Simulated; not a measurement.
**RhTe under pressure: fit and missing row**

RhTe, P6_3/mmc, a = 4.007 Å, c = 5.604 Å. The structure is a COD entry; whether it is the stable form wasn't checked. The program: PBEsol, PAW, 420 eV, Γ-centred 12×12×8 mesh on 4 atoms, Gaussian smearing 0.10 eV; no spin polarisation. Cell and atoms are relaxed at each pressure, and no other structure is tried, so the rows at high pressure may lie past a change of phase.

| V (Å³/atom) | P (GPa) |
| --- | --- |
| 16.321 | 39.98 |
| 17.524 | 20.00 |
| 18.356 | 10.00 |
| ? | 5.00 |
| 19.226 | 1.98 |
| 19.479 | 0.03 |
| 19.765 | -2.01 |

**Question.** Take V0 = 19.479 Å³/atom, count pressures from its P0 = 0.03 GPa, fit the third-order Birch–Murnaghan form to the other rows, and predict the missing volume.

**Answer.** With the Eulerian strain f = ½[(V0/V)^(2/3) − 1] and y = (P − P0)/[3f(1 + 2f)^(5/2)], the form is the line y = B0 + 1.5 B0 (B0′ − 4) f. Rows (f, y): 0.06258, 158.5; 0.03653, 152.8; 0.02019, 149.1; 0.00438, 145.2; -0.00484, 144.0. Means f = 0.02377, y = 149.92; Σ(Δf)² = 0.002876, ΣΔfΔy = 0.6336; the slope is their ratio. y = 144.7 + 220.3 f GPa, so B0 = 144.7 GPa and B0′ = 4 + 2 × (220.3)/(3 × 144.7) = 5.01. P = 5.00 GPa is met at f = 0.01069 (y = 147.06), so V = V0 (1 + 2f)^(−3/2) = 18.871 Å³/atom. The run gave 18.870 Å³/atom, so the fit is 0.001 Å³/atom too high, within twice the rms miss on the fitted rows (0.0006 Å³/atom).

Run times: 7 of the runs behind this (inputs of 4 atoms) took 44 to 80 s of wall time each (median 47 s), on one thread of Arm Neoverse V1 or Intel Xeon Platinum 8259CL (Skylake/Cascade Lake). Among them: PBEsol cell relaxation, 80 s. Launch command: `dft run input.yaml --threads 1 --pin off --max-ram 2560MiB --backend cpu --events-out ev --progress --plain --runs-dir out`. The hosts were shared with other jobs. The program was a development build.
